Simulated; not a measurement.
# InGaP2: computed properties

Level of theory: DFT PBE, scalar-relativistic, plane waves, PAW.

Settings: cutoff 420 eV, Γ-centred mesh 12×12×12 on the computed 4-atom cell, Gaussian smearing of 0.02 eV; no spin polarisation.

The structure is relaxed at this level of theory with its symmetry kept. Whether it is the stable form of this composition wasn't checked.

```
In Ga P
1.0
     2.02667    1.17010    6.64533
    -2.02667    1.17010    6.64533
     0.00000   -2.34019    6.64533
In Ga P
1 1 2
Direct
  0.50053 0.50053 0.50053
  0.00022 0.00022 0.00022
  0.11949 0.11949 0.11949
  0.62976 0.62976 0.62976
```

```
Space group                                                       : R3m (No. 160)
Volume per atom                                                   : 23.64 Å³
Formation energy from the elements' standard states (uncorrected) : -0.302 eV/atom
Kohn–Sham band gap                                                : 0.53 eV
Löwdin character of the top 1 eV of the valence band              : P 3p 79 %, In 5p 12 %
Löwdin character of the lowest 1 eV of the conduction band        : Ga 4s 26 %, P 3s 22 %, P 3p 20 %, Ga 4p 18 %, unprojected 5 %
Bader charges (e)                                                 : In (1 in the cell) 0.87, Ga (1 in the cell) 0.84, P (1 in the cell) -0.88, P (1 in the cell) -0.83
```

Run times: 4 timed runs behind this took 5.6 s to 3 min of wall time each, on one thread of AMD EPYC 7R43 (Zen 3), where recorded. Of these: PBE single point, 3 min. Launch command of the longest: `dft run input.yaml --threads 1 --pin off --max-ram 2560MiB --backend cpu --events-out ev --progress --plain --runs-dir out`. Some hosts were shared with other jobs. The program was a development build.
